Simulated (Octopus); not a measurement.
# LiHg (Pm-3m) in Octopus: reference runs

How does LiHg come out in PBEsol? The cell is run as given.

All numbers are computed with Octopus 16.4; they aren't measurements. Logs are shortened: lines on timing, memory, paths and dates and some standing lists are left out, and cuts for length are marked.

### 1 The crystal as given

Symmetry: Pm-3m, No. 221, cubic system. Conventional cell: a = 3.287 Å, b = 3.287 Å, c = 3.287 Å, α = 90.00°, β = 90.00°, γ = 90.00°. Around Hg (site symmetry m-3m) lie 8 Li at 2.85 Å. Around Li (site symmetry m-3m) lie 8 Hg at 2.85 Å.

### 2 Single point, PBEsol

Input file inp:

```
CalculationMode = gs
UnitsOutput = eV_Angstrom
PeriodicDimensions = 3
ExperimentalFeatures = yes
PseudopotentialSet = pseudodojo_pbesol
%LatticeParameters
 1*angstrom | 1*angstrom | 1*angstrom
%
%LatticeVectors
 3.287 | 0 | 0
 0 | 3.287 | 0
 0 | 0 | 3.287
%
%ReducedCoordinates
 "Hg" | 0.5 | 0.5 | 0.5
 "Li" | 0 | 0 | 0
%
%Spacing
 0.12642308*angstrom | 0.12642308*angstrom | 0.12642308*angstrom
%
DerivativesOrder = 8
%KPointsGrid
 8 | 8 | 8
%
KPointsUseSymmetries = yes
XCFunctional = gga_x_pbe_sol + gga_c_pbe_sol
SmearingFunction = fermi_dirac
Smearing = 0.05*eV
ExtraStates = 6
Eigensolver = chebyshev_filter
ConvRelDens = 3e-7
MaximumIter = 120
```

Potentials or basis: pseudodojo_pbesol (PseudoDojo 0.4, PBEsol).

Launch:

```
OMP_NUM_THREADS=1 octopus > out.log
```

out.log:

```text
Running octopus

[... 13 lines left out ...]

Input: [AllElectronType = no]
Input: [PseudopotentialSet = pseudodojo_pbesol]
Reading Coordinates from ReducedCoordinates block

****************************** Species *******************************
  Species 'Hg'
    type             : pseudopotential
    file             : 'Hg.upf'
    file format      : UPF2
    valence charge   : 20.0
    atomic number    :  80
    form on file     : kleinman-bylander
    lmax             : 3
    llocal           : -1
    projectors per l : 2
    total projectors : 8
    application form : kleinman-bylander
    orbitals         : 10
    bound orbitals   : 10

  Species 'Li'
    type             : pseudopotential
    file             : 'Li.upf'
    file format      : UPF2
    valence charge   : 3.0
    atomic number    :   3
    form on file     : kleinman-bylander
    lmax             : 1
    llocal           : -1
    projectors per l : 2
    total projectors : 4
    application form : kleinman-bylander
    orbitals         :  2
    bound orbitals   :  2

**********************************************************************

***************************** Symmetries *****************************
Space group No.  221
International: Pm-3m
Schoenflies: Oh^1
Info: The system has    48 symmorphic symmetries that can be used.
  Index                Rotation matrix                      Fractional translations
    1 :     1   0   0     0   1   0     0   0   1      0.000000    0.000000    0.000000
[... 262 lines left out ...]
**   Symmetrization discrepancy ratio (scalar) =  6.99240E-03

*********************** SCF CYCLE ITER #    1 ************************
 etot  = -4.75401741E+03 abs_ev   =  9.17E+01 rel_ev   =  1.33E-01
 ediff =        1.75E+02 abs_dens =  1.17E+00 rel_dens =  5.09E-02
Matrix vector products: 875
Converged eigenvectors: 0

#  State  KPoint  Eigenvalue [eV]  Occupation    Error
      1       1     -111.723371    2.000000   ( 4.3E-08)
      1       2     -111.723337    2.000000   ( 2.9E-07)
      1       3     -111.723302    2.000000   ( 3.5E-07)
      1       4     -111.723268    2.000000   ( 2.8E-07)
      1       5     -111.723253    2.000000   ( 4.1E-07)
      1       6     -111.723219    2.000000   ( 3.6E-07)
      1       7     -111.723184    2.000000   ( 3.2E-07)
      1       9     -111.723170    2.000000   ( 8.5E-07)
[... 23 lines left out ...]
     18      22       22.625614    0.000000   ( 1.9E-01)
     18       2       22.911351    0.000000   ( 1.6E-01)
     18      25       23.134204    0.000000   ( 2.4E-01)
     18       1       23.153348    0.000000   ( 9.2E-02)
     18      26       23.254135    0.000000   ( 1.8E-01)
     18      21       23.488457    0.000000   ( 2.1E-01)
     18      19       23.708012    0.000000   ( 1.7E-01)
     18      15       24.534045    0.000000   ( 2.0E-01)

Density of states:

-------------------------------------------------------%--------------
-------------------------------------------------------%--------------
-------------------------------------------------------%--------------
-------------------------------------------------------%--------------
--------------------------%----------------------------%--------------
--------------------------%----------------------------%--------------
--------------------------%----------------------------%--------------
--------------------------%----------------------------%--------------
%-------------------------%---------%------------------%------%-%%%---
%-------------------------%---------%------------------%%%%%%%%%%%%%--
                                                           ^

Fermi energy =     4.827336 eV

**********************************************************************

*********************** SCF CYCLE ITER #    2 ************************
 etot  = -4.73194941E+03 abs_ev   =  7.88E+00 rel_ev   =  1.16E-02
 ediff =        8.11E-01 abs_dens =  1.57E-01 rel_dens =  6.83E-03
Matrix vector products: 875
Converged eigenvectors: 0
[... 151 lines left out ...]
*********************** SCF CYCLE ITER #   15 ************************
 etot  = -4.72762167E+03 abs_ev   =  7.41E-05 rel_ev   =  1.09E-07
 ediff =        4.89E-06 abs_dens =  2.07E-06 rel_dens =  9.02E-08
Matrix vector products: 875
Converged eigenvectors: 0

#  State  KPoint  Eigenvalue [eV]  Occupation    Error
      1       1     -110.880096    2.000000   ( 1.4E-07)
      1       2     -110.880060    2.000000   ( 1.4E-07)
      1       3     -110.880024    2.000000   ( 1.4E-07)
      1       4     -110.879987    2.000000   ( 1.4E-07)
      1       5     -110.879972    2.000000   ( 1.4E-07)
      1       6     -110.879936    2.000000   ( 1.5E-07)
      1       7     -110.879899    2.000000   ( 1.5E-07)
      1       9     -110.879884    2.000000   ( 1.4E-07)
[... 23 lines left out ...]
     18      23       19.060023    0.000000   ( 2.0E-02)
     18       6       19.092607    0.000000   ( 2.3E-02)
     18       8       19.175249    0.000000   ( 2.0E-02)
     18       4       19.597623    0.000000   ( 2.3E-02)
     18       3       19.684416    0.000000   ( 1.4E-02)
     18      13       20.629014    0.000000   ( 2.2E-02)
     18       2       21.753672    0.000000   ( 2.1E-02)
     18       1       22.993619    0.000000   ( 8.0E-03)

Density of states:

--------------------------------------------------------%-------------
--------------------------------------------------------%-------------
--------------------------------------------------------%-------------
--------------------------------------------------------%-------------
---------------------------%----------------------------%-------------
---------------------------%----------------------------%-------------
---------------------------%----------------------------%-------------
---------------------------%----------------------------%---------%---
%--------------------------%--------%-------------------%------%%%%---
%--------------------------%--------%-------------------%%%%%%%%%%%%--
                                                           ^

Fermi energy =     4.528381 eV

**********************************************************************

Info: SCF converged in   15 iterations

** Warning:
**   Some of the states are not fully converged!

Info: Number of matrix-vector products:      13125
Info: Finished writing information to 'restart/gs'.

Octopus emitted 19 warnings.
```

Run time: 3.8 min. Hardware: 1 thread of Intel Xeon Platinum 8375C at 2.90GHz (Ice Lake), shared host; peak memory 0.64 GiB.

Results:

| Item | Value |
| --- | --- |
| Free energy | -4727.6330 eV |
| Band gap on the k mesh | none (metal or under the smearing width) |

Levels at points of the mesh, in eV from the Fermi level:
```tsv
k point	band 9	band 10	band 11	band 12	band 13	band 14
(0.00, 0.00, 0.00)	-6.58	-6.58	-6.58	5.28	5.28	5.28
(0.50, 0.00, 0.00)	-7.01	-6.54	-4.48	-2.37	9.43	9.55
(0.50, 0.50, 0.00)	-6.92	-6.13	-1.70	-0.95	-0.95	5.52
(0.50, 0.50, 0.50)	-6.11	-6.11	1.19	2.52	2.52	2.52
```
